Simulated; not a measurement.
## How the functional moves the response of AlN (P6_3mc) (LDA, PBEsol and r²SCAN)

```xyz
4
Lattice="3.0888 0.0000 0.0000 -1.5444 2.6750 0.0000 0.0000 0.0000 4.9433" Properties=species:S:1:pos:R:3 pbc="T T T"
Al    0.0000    1.7833   -0.0049
Al    1.5444    0.8917    2.4667
N     0.0000    1.7833    1.8833
N     1.5444    0.8917    4.3550
```

This cell (10.21 Å³ an atom) was relaxed by PAW under LDA, and each functional gets its own cell relaxed so. Quantity: elastic moduli (Hill averages, relaxed ions; θ_D from sound speeds over directions).

Runs: (1) LDA, all-electron LAPW, scalar-relativistic; k mesh 8×8×6, strains of ±0.003, fixed occupations, basis error target 0.5 meV/atom. (2) PBEsol, all-electron LAPW, scalar-relativistic; k mesh 8×8×4, strains of ±0.008, fixed occupations, basis error target 1 meV/atom. (3) r²SCAN, all-electron LAPW, scalar-relativistic; k mesh 8×8×4, strains of ±0.003, fixed occupations, basis error target 1 meV/atom.

Under LDA: B = 211 GPa, G = 124 GPa, C11 = 397 GPa, C33 = 370 GPa, C44 = 116 GPa, ν = 0.253, θ_D = 930 K.

Q: Which way does PBEsol move the volume, and by how much?

A: a = 3.114, c = 4.984 Å, 10.46 Å³ an atom: 2.5 % larger.

Q: What does PBEsol give for these quantities?

A: 

| quantity | LDA | PBEsol | change |
| --- | --- | --- | --- |
| B | 211 GPa | 200 GPa | -5 % |
| G | 124 GPa | 119 GPa | -4 % |
| C11 | 397 GPa | 378 GPa | -5 % |
| C33 | 370 GPa | 353 GPa | -5 % |
| C44 | 116 GPa | 111 GPa | -4 % |
| ν | 0.253 | 0.251 | under 1 % |
| θ_D | 930 K | 915 K | -2 % |

Q: Which way does r²SCAN move the volume, and by how much?

A: a = 3.107, c = 4.979 Å, 10.40 Å³ an atom: 1.9 % larger.

Q: What does r²SCAN give for these quantities?

A: 

```tsv
quantity	LDA	r²SCAN	change
B	211 GPa	210 GPa	under 1 %
G	124 GPa	133 GPa	+7 %
C11	397 GPa	408 GPa	+3 %
C33	370 GPa	384 GPa	+4 %
C44	116 GPa	124 GPa	+7 %
ν	0.253	0.239	-6 %
θ_D	930 K	964 K	+4 %
```

Keep in mind: constants at zero field, no piezoelectric stiffening.

Wall-clock times with 4 atoms in the input: PBEsol elastic-constant run, 6.7 min on 2 threads of Arm Neoverse V2; r2SCAN elastic-constant run, 9.1 min on 2 threads of Arm Neoverse V1; LDA elastic-constant run, 10 min on 2 threads of Arm Neoverse V1. Launch command: `dft run input.yaml --threads 2 --pin off --max-ram 5120MiB --backend cpu --events-out ev --progress --plain --runs-dir out`. This isn't a like-for-like benchmark. The hosts were shared with other jobs. The program was a development build.
